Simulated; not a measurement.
# ZnCu2SnSe4 (I-4): equation of state

Aim: energy against volume of ZnCu2SnSe4 in PBEsol, for its equilibrium volume and stiffness.

All numbers are computed with an electronic-structure code; they aren't measurements. Logs are shortened: lines on timing, memory, paths and dates and some standing lists are left out, and cuts for length are marked.

## (1) Starting point

It takes space group I-4 (No. 82, tetragonal). Conventional cell: a = 5.771 Å, b = 5.771 Å, c = 11.480 Å, α = 90.00°, β = 90.00°, γ = 90.00°. Sn (site symmetry -4) has 4 Se at 2.62 Å as nearest neighbours. Se (site symmetry 1) has 2 Cu at 2.44 Å and 1 Zn at 2.49 Å and 1 Sn at 2.62 Å as nearest neighbours. Zn (site symmetry -4) has 4 Se at 2.49 Å as nearest neighbours. Cu (site symmetry -4) has 4 Se at 2.44 Å as nearest neighbours. Cu (site symmetry -4) has 4 Se at 2.44 Å as nearest neighbours.

The cell comes from a database or a generator and needn't be the stable form of this composition.

## (2) Single point, PBEsol, 22.46 Å³/atom (volume scaled by 0.94)

File input.yaml:

```yaml
crystal:
  lattice:
    - [-2.82672992, 2.82672992, 5.622658714]
    - [2.82672992, -2.82672992, 5.622658714]
    - [2.82672992, 2.82672992, -5.622658714]
  atoms:
    - { symbol: Sn, position: [0.5, 0.5, 0.0] }
    - { symbol: Se, position: [0.363466, 0.889713, 0.99322] }
    - { symbol: Se, position: [0.896493, 0.370246, 0.00678] }
    - { symbol: Se, position: [0.110287, 0.103507, 0.473753] }
    - { symbol: Se, position: [0.629754, 0.636534, 0.526247] }
    - { symbol: Zn, position: [0.75, 0.25, 0.5] }
    - { symbol: Cu, position: [0.0, 0.0, 0.0] }
    - { symbol: Cu, position: [0.25, 0.75, 0.5] }
hamiltonian:
  xc: pbesol
  pseudopotentials: { kind: paw }
kpoints:
  mp_grid: { grid: [7, 7, 7] }
scf:
  occupations: { method: fermi_dirac, width: 0.05 }
output:
  forces: true
  stress: true
  eigenvalues: true
```

Potentials or basis: built-in PAW.

Command:

```console
> dft run input.yaml --threads 4 --pin off --max-ram 11264MiB --backend cpu --events-out ev --progress --plain --runs-dir out
```

The log of the run:

```text
Warning: RAYON_NUM_THREADS=4 ignored (pool sized by the plan → 4); use --threads N
Engine: dft, x86_64-unknown-linux-gnu
Pseudopotentials: kind: paw
Pseudopotential: Sn, paw, valence charge 14, recommended cutoff 420 eV (normal), Sn.paw
Pseudopotential: Se, paw, valence charge 16, recommended cutoff 420 eV (normal), Se.paw
Pseudopotential: Zn, paw, valence charge 12, recommended cutoff 420 eV (normal), Zn.paw
Pseudopotential: Cu, paw, valence charge 19, recommended cutoff 420 eV (normal), Cu.paw
Functional definition: PBEsol
  exchange = pbesol_x
  correlation = pbesol_c
Crystal: 8 atoms, lattice volume = 179.709 Å³
Basis set: ecut = 420 eV, 3507 PW (Γ), exchange–correlation on 96×96×96 points (8 copies of the dense FFT grid, shifted against one another)
Bands: 77, of which v1, the nominal top of the filled ones, is band 64 counted from 1 (63 counted from 0)
Symmetry: 4 space group operations
Space group: I-4 (ITA 82), of the structure as read, at distance tolerance 5.6e-5 Å
k-points: 52 of 343 (time reversal used)
Non-local potential: Sn, projectors of the file, l = 0: 2, l = 1: 2, l = 2: 2, l = 3: 2
Non-local potential: Se, projectors of the file, l = 0: 2, l = 1: 2, l = 2: 3, l = 3: 1
Non-local potential: Zn, projectors of the file, l = 0: 2, l = 1: 2, l = 2: 3, l = 3: 1
Non-local potential: Cu, projectors of the file, l = 0: 3, l = 1: 2, l = 2: 3, l = 3: 1
PAW form: soft (Blöchl's): semilocal exchange-correlation on the pseudo side does not see the compensation charge
PAW frozen core: Sn, regenerated for the run's functional, and the local potential with it (the file was generated under x = pbe(κ = 0.804, μ = 0.2195149727645171), c = pbe(β = 0.06672455060314922))
PAW frozen core: Se, regenerated for the run's functional, and the local potential with it (the file was generated under x = pbe(κ = 0.804, μ = 0.2195149727645171), c = pbe(β = 0.06672455060314922))
[... 32 lines left out ...]
  E_kinetic    = 1395.565840
  E_local      = -23996.399909  (includes V_loc(G=0)·N_el)
  E_nonlocal   = -984.712951
  E_hartree    = 11284.400342
  E_xc         = -1104.056778
  E_vxc        = -769.943628  (∫ρ·V_xc dr)
  E_paw        = -16596.702354  (= ΣΔE_a)
  E_vpaw       = -807.999678  (= ΣTr[D̂ρ^β])
  E_aug_tail   = -0.002127  (compensation charges beyond the density's cutoff)
  E_ewald      = -14111.558936
  E_core_change = 5.528401  (= ΣΔE_core)
  E_smearing   = -0.001260  (= −TS)
  E_closure    = -0.000000  (closes the sum)
  Σ components = -44107.939732   (vs F -44107.939732, Δ=0.00e0)
--- Forces (eV/Å), atoms counted from 1 ---
  atom   1  Sn     0.00000000    -0.00000000     0.00000000
  atom   2  Se     0.06319426    -0.22233835     0.10169480
  atom   3  Se    -0.06319426     0.22233835     0.10169480
  atom   4  Se    -0.22233835    -0.06319426    -0.10169480
  atom   5  Se     0.22233835     0.06319426    -0.10169480
  atom   6  Zn    -0.00000000     0.00000000     0.00000000
  atom   7  Cu    -0.00000000    -0.00000000     0.00000000
  atom   8  Cu     0.00000000    -0.00000000     0.00000000
  max |Σ_I F_I| component: 3.12e-17 eV/Å
--- Stress (GPa, compression-positive) ---
        0.660525      -0.000000      -0.000000
        0.000000       0.660525      -0.000000
       -0.000000      -0.000000       0.762174
  P = ⅓ Tr σ = 0.6944 GPa (6.944 kbar)
--- Band table (eV; the first three rows and the last of 52) ---
  k-point 0: bands = ["-102.6780", "-102.6449", "-60.2819", "-60.2061", "-60.2061", "-60.1994", "-60.1994", "-60.1699", "-39.1801", "-39.1801", "-39.1799", "-39.1799", "-39.1535", "-39.1535", "-39.1534", "-39.1534", "-39.1321", "-39.1321", "-39.1319", "-39.1319", "-39.0495", "-39.0494", "-39.0492", "-39.0492", "-39.0477", "-39.0477", "-39.0476", "-39.0476", "-13.2785", "-13.2750", "-13.2750", "-13.2126", "-13.2094", "-5.6301", "-4.3066", "-4.3011", "-4.3011", "0.8565", "1.6609", "1.7149", "1.7196", "1.7196", "1.8060", "3.2308", "3.8268", "4.0941", "4.6315", "4.6886", "4.6886", "5.2773", "5.2773", "5.6820", "5.6820", "5.7176", "6.5242", "6.6654", "6.8167", "7.0539", "7.1000", "7.1000", "7.2499", "8.7322", "8.8958", "8.8958", "8.9457", "10.5057", "11.2173", "12.3464", "12.3464", "13.3077", "13.7184", "13.9290", "13.9290", "14.4931"]
  k-point 1: bands = ["-102.6780", "-102.6449", "-60.2819", "-60.2061", "-60.2061", "-60.1994", "-60.1994", "-60.1699", "-39.1801", "-39.1801", "-39.1799", "-39.1799", "-39.1535", "-39.1535", "-39.1534", "-39.1534", "-39.1321", "-39.1321", "-39.1319", "-39.1319", "-39.0495", "-39.0493", "-39.0492", "-39.0492", "-39.0477", "-39.0477", "-39.0476", "-39.0476", "-13.2786", "-13.2751", "-13.2751", "-13.2124", "-13.2093", "-5.5304", "-4.3892", "-4.3545", "-4.3040", "0.9079", "1.6675", "1.7000", "1.7092", "1.7348", "1.8092", "3.1773", "3.6752", "4.1279", "4.5393", "4.5503", "5.0845", "5.2056", "5.3078", "5.5140", "5.7284", "5.8443", "6.6269", "6.7337", "6.8625", "6.9158", "7.0299", "7.2484", "7.4136", "7.8669", "8.6395", "8.8404", "9.6690", "10.9708", "11.6745", "12.1893", "12.3283", "13.2994", "13.6917", "13.7834", "14.0964", "14.2886"]
  k-point 2: bands = ["-102.6780", "-102.6449", "-60.2819", "-60.2061", "-60.2061", "-60.1994", "-60.1994", "-60.1699", "-39.1801", "-39.1800", "-39.1799", "-39.1799", "-39.1535", "-39.1534", "-39.1534", "-39.1534", "-39.1321", "-39.1320", "-39.1319", "-39.1319", "-39.0494", "-39.0493", "-39.0493", "-39.0492", "-39.0477", "-39.0477", "-39.0477", "-39.0476", "-13.2789", "-13.2753", "-13.2752", "-13.2121", "-13.2092", "-5.2638", "-4.5646", "-4.4688", "-4.3417", "0.9123", "1.6631", "1.7064", "1.7106", "1.7583", "1.8000", "2.9208", "3.4908", "4.0410", "4.2614", "4.9087", "5.1836", "5.2863", "5.3988", "5.5411", "5.8371", "5.9833", "6.7434", "6.8139", "6.8357", "6.9748", "7.2325", "7.4322", "7.4565", "7.6891", "8.1437", "8.6780", "9.9258", "11.5318", "11.7070", "12.1048", "12.4900", "13.3387", "13.7337", "14.0444", "14.2119", "14.6363"]
  k-point 51: bands = ["-102.6780", "-102.6449", "-60.2819", "-60.2061", "-60.2061", "-60.1994", "-60.1994", "-60.1699", "-39.1802", "-39.1800", "-39.1799", "-39.1799", "-39.1535", "-39.1534", "-39.1534", "-39.1534", "-39.1321", "-39.1320", "-39.1319", "-39.1319", "-39.0494", "-39.0494", "-39.0492", "-39.0492", "-39.0478", "-39.0476", "-39.0476", "-39.0476", "-13.2786", "-13.2749", "-13.2749", "-13.2125", "-13.2093", "-5.1151", "-4.9094", "-4.3906", "-4.3107", "0.7968", "1.6361", "1.6871", "1.6943", "1.7732", "1.9824", "3.0579", "4.2547", "4.3006", "4.8360", "4.8814", "5.0976", "5.2319", "5.2974", "5.6701", "5.7318", "5.7641", "6.5479", "6.7580", "6.8208", "6.8526", "7.3094", "7.4609", "7.5547", "7.8108", "7.8682", "7.9988", "9.9648", "10.6452", "10.8384", "11.1927", "11.9163", "12.3788", "12.8803", "12.9729", "14.6256", "15.0825"]
```

Run time: 21 s. Hardware: 4 threads of AMD EPYC 7R43 (Zen 3), shared host; peak memory 1 GiB.

What came out:

```yaml
Free_energy: -44107.9397 eV
Pressure: 0.7 GPa
Largest_force: 0.253 eV/Å
Band_gap_on_the_k_mesh: none (metal or under the smearing width)
```

Caveat: the run has no spin polarisation; the PAW data sets come from PBE, with cores solved anew for the run's functional, which leaves a small shift of forces and pressure.

## (3) Single point, PBEsol, 22.94 Å³/atom (volume scaled by 0.96)

Edit input.yaml of step 2 so:

```diff
@@ -2,5 +2,5 @@
   lattice:
-    - [-2.82672992, 2.82672992, 5.622658714]
-    - [2.82672992, -2.82672992, 5.622658714]
-    - [2.82672992, 2.82672992, -5.622658714]
+    - [-2.8466371246, 2.8466371246, 5.6622562067]
+    - [2.8466371246, -2.8466371246, 5.6622562067]
+    - [2.8466371246, 2.8466371246, -5.6622562067]
   atoms:
```

Potentials or basis: built-in PAW.

Command:

```console
> dft run input.yaml --threads 4 --pin off --max-ram 11264MiB --backend cpu --events-out ev --progress --plain --runs-dir out
```

It took 21 s on 4 threads of AMD EPYC 7R43 (Zen 3), shared host; peak memory 1 GiB.

It converged, with:

- Free energy: -44107.9392 eV
- Pressure: -0.7 GPa
- Largest force: 0.212 eV/Å
- Band gap on the k mesh: none (metal or under the smearing width)

Caveat: the run has no spin polarisation; the PAW data sets come from PBE, with cores solved anew for the run's functional, which leaves a small shift of forces and pressure.

## (4) Single point, PBEsol, 23.42 Å³/atom (volume scaled by 0.98)

Edit input.yaml of step 3 so:

```diff
@@ -2,5 +2,5 @@
   lattice:
-    - [-2.8466371246, 2.8466371246, 5.6622562067]
-    - [2.8466371246, -2.8466371246, 5.6622562067]
-    - [2.8466371246, 2.8466371246, -5.6622562067]
+    - [-2.8662697252, 2.8662697252, 5.7013074836]
+    - [2.8662697252, -2.8662697252, 5.7013074836]
+    - [2.8662697252, 2.8662697252, -5.7013074836]
   atoms:
@@ -25 +25,5 @@
   eigenvalues: true
+  write_density: true
+  write_potential: true
+  elf: true
+  volumetric_format: npy
```

Command:

```console
> dft run input.yaml --threads 4 --pin off --max-ram 11264MiB --backend cpu --events-out ev --progress --plain --runs-dir out
```

Run time: 30 s. Hardware: 4 threads of AMD EPYC 7R43 (Zen 3), shared host; peak memory 1 GiB.

It converged, with:

| Item | Value |
| --- | --- |
| Free energy | -44107.9070 eV |
| Pressure | -2.0 GPa |
| Largest force | 0.177 eV/Å |
| Band gap on the k mesh | none (metal or under the smearing width) |

Caveat: the run has no spin polarisation; the PAW data sets come from PBE, with cores solved anew for the run's functional, which leaves a small shift of forces and pressure.

## (5) Single point, PBEsol, 23.90 Å³/atom

Edit input.yaml of step 4 so:

```diff
@@ -2,5 +2,5 @@
   lattice:
-    - [-2.8662697252, 2.8662697252, 5.7013074836]
-    - [2.8662697252, -2.8662697252, 5.7013074836]
-    - [2.8662697252, 2.8662697252, -5.7013074836]
+    - [-2.885637, 2.885637, 5.739831]
+    - [2.885637, -2.885637, 5.739831]
+    - [2.885637, 2.885637, -5.739831]
   atoms:
@@ -25,5 +25 @@
   eigenvalues: true
-  write_density: true
-  write_potential: true
-  elf: true
-  volumetric_format: npy
```

Command:

```console
> dft run input.yaml --threads 4 --pin off --max-ram 11264MiB --backend cpu --events-out ev --progress --plain --runs-dir out
```

Wall time 22 s (4 threads of AMD EPYC 7R43 (Zen 3), shared host); peak memory 1 GiB.

Results (log left out):

| Property | Result |
| --- | --- |
| Free energy | -44107.8469 eV |
| Pressure | -3.1 GPa |
| Largest force | 0.146 eV/Å |
| Band gap on the k mesh | none (metal or under the smearing width) |

Caveat: the run has no spin polarisation; the PAW data sets come from PBE, with cores solved anew for the run's functional, which leaves a small shift of forces and pressure.

## (6) Single point, PBEsol, 24.38 Å³/atom (volume scaled by 1.02)

Edit input.yaml of step 5 so:

```diff
@@ -2,5 +2,5 @@
   lattice:
-    - [-2.885637, 2.885637, 5.739831]
-    - [2.885637, -2.885637, 5.739831]
-    - [2.885637, 2.885637, -5.739831]
+    - [-2.9047477357, 2.9047477357, 5.7778442336]
+    - [2.9047477357, -2.9047477357, 5.7778442336]
+    - [2.9047477357, 2.9047477357, -5.7778442336]
   atoms:
```

Potentials or basis: built-in PAW.

Command:

```console
> dft run input.yaml --threads 4 --pin off --max-ram 11264MiB --backend cpu --events-out ev --progress --plain --runs-dir out
```

The log of the run:

```text
Warning: RAYON_NUM_THREADS=4 ignored (pool sized by the plan → 4); use --threads N
[... 86 lines left out ...]
  k-point 2: bands = ["-103.6011", "-103.5662", "-61.2069", "-61.1294", "-61.1294", "-61.1228", "-61.1228", "-61.0897", "-40.2050", "-40.2050", "-40.2050", "-40.2049", "-40.1796", "-40.1796", "-40.1796", "-40.1796", "-40.1584", "-40.1584", "-40.1583", "-40.1583", "-40.0751", "-40.0750", "-40.0750", "-40.0749", "-40.0735", "-40.0735", "-40.0735", "-40.0734", "-14.3120", "-14.3093", "-14.3092", "-14.2638", "-14.2613", "-5.9731", "-5.3981", "-5.3199", "-5.2156", "0.0679", "0.7272", "0.7587", "0.7693", "0.8037", "0.8394", "2.2225", "2.7693", "3.2964", "3.4743", "4.0820", "4.3502", "4.4349", "4.5605", "4.6582", "4.9532", "5.0578", "5.8409", "5.9040", "5.9160", "6.0296", "6.2626", "6.3997", "6.4550", "6.6610", "7.0897", "7.5274", "8.5358", "10.2649", "10.3613", "10.7787", "11.1729", "12.0678", "12.4266", "12.8240", "12.9703", "13.3337"]
  k-point 51: bands = ["-103.6011", "-103.5662", "-61.2069", "-61.1294", "-61.1294", "-61.1228", "-61.1228", "-61.0897", "-40.2051", "-40.2050", "-40.2049", "-40.2049", "-40.1797", "-40.1796", "-40.1796", "-40.1796", "-40.1584", "-40.1584", "-40.1583", "-40.1583", "-40.0751", "-40.0751", "-40.0749", "-40.0749", "-40.0736", "-40.0735", "-40.0735", "-40.0734", "-14.3119", "-14.3091", "-14.3090", "-14.2641", "-14.2614", "-5.8454", "-5.6808", "-5.2537", "-5.1896", "-0.0347", "0.7147", "0.7494", "0.7518", "0.8163", "0.9858", "2.3228", "3.4384", "3.4782", "4.0085", "4.0493", "4.2388", "4.4128", "4.4702", "4.7981", "4.8293", "4.8705", "5.6340", "5.8555", "5.9115", "5.9387", "6.3168", "6.4485", "6.5598", "6.7955", "6.8238", "6.9509", "8.6093", "9.5608", "9.7225", "10.0131", "10.5902", "11.2194", "11.6191", "11.7529", "13.2976", "13.6485"]
```

It took 24 s on 4 threads of AMD EPYC 7R43 (Zen 3), shared host; peak memory 1.1 GiB.

What came out:

* Free energy: -44107.7622 eV
* Pressure: -4.0 GPa
* Largest force: 0.122 eV/Å
* Band gap on the k mesh: none (metal or under the smearing width)

Caveat: the run has no spin polarisation; the PAW data sets come from PBE, with cores solved anew for the run's functional, which leaves a small shift of forces and pressure.

## (7) Single point, PBEsol, 24.85 Å³/atom (volume scaled by 1.04)

Edit input.yaml of step 6 so:

```diff
@@ -2,5 +2,5 @@
   lattice:
-    - [-2.9047477357, 2.9047477357, 5.7778442336]
-    - [2.9047477357, -2.9047477357, 5.7778442336]
-    - [2.9047477357, 2.9047477357, -5.7778442336]
+    - [-2.9236102626, 2.9236102626, 5.815363754]
+    - [2.9236102626, -2.9236102626, 5.815363754]
+    - [2.9236102626, 2.9236102626, -5.815363754]
   atoms:
@@ -25 +25,5 @@
   eigenvalues: true
+  write_density: true
+  write_potential: true
+  elf: true
+  volumetric_format: npy
```

Command:

```console
> dft run input.yaml --threads 4 --pin off --max-ram 11264MiB --backend cpu --events-out ev --progress --plain --runs-dir out
```

Wall time 33 s (4 threads of AMD EPYC 7R43 (Zen 3), shared host); peak memory 1.1 GiB.

It converged, with:

| Item | Value |
| --- | --- |
| Free energy | -44107.6557 eV |
| Pressure | -4.9 GPa |
| Largest force | 0.103 eV/Å |
| Band gap on the k mesh | none (metal or under the smearing width) |

Caveat: the run has no spin polarisation; the PAW data sets come from PBE, with cores solved anew for the run's functional, which leaves a small shift of forces and pressure.

## (8) Single point, PBEsol, 25.33 Å³/atom (volume scaled by 1.06)

Edit input.yaml of step 7 so:

```diff
@@ -2,5 +2,5 @@
   lattice:
-    - [-2.9236102626, 2.9236102626, 5.815363754]
-    - [2.9236102626, -2.9236102626, 5.815363754]
-    - [2.9236102626, 2.9236102626, -5.815363754]
+    - [-2.9422324861, 2.9422324861, 5.8524052861]
+    - [2.9422324861, -2.9422324861, 5.8524052861]
+    - [2.9422324861, 2.9422324861, -5.8524052861]
   atoms:
@@ -25,5 +25 @@
   eigenvalues: true
-  write_density: true
-  write_potential: true
-  elf: true
-  volumetric_format: npy
```

Command:

```console
> dft run input.yaml --threads 4 --pin off --max-ram 11264MiB --backend cpu --events-out ev --progress --plain --runs-dir out
```

It took 24 s on 4 threads of AMD EPYC 7R43 (Zen 3), shared host; peak memory 1.1 GiB.

It converged, with:

```
Free energy            : -44107.5299 eV
Pressure               : -5.6 GPa
Largest force          : 0.091 eV/Å
Band gap on the k mesh : none (metal or under the smearing width)
```

Caveat: the run has no spin polarisation; the PAW data sets come from PBE, with cores solved anew for the run's functional, which leaves a small shift of forces and pressure.

## (9) Equation of state, PBEsol

Potentials or basis: built-in PAW.

This step only gathers the single runs of the series.

Results:

| Item | Value |
| --- | --- |
| Equilibrium volume | 22.69 Å³/atom |
| Bulk modulus at fixed shape and positions | 67 GPa |
| Pressure derivative of the bulk modulus | 4.9 |

Energy against volume, from the lowest point:
```tsv
volume (Å³/atom)	energy (meV/atom)
22.464	0.00
22.942	0.07
23.420	4.09
23.898	11.60
24.375	22.19
24.853	35.51
25.331	51.23
```

Caveat: the cell was scaled at fixed shape and fractional positions, which overstates the stiffness of a crystal with free parameters, most of all of layers and chains; the run has no spin polarisation.
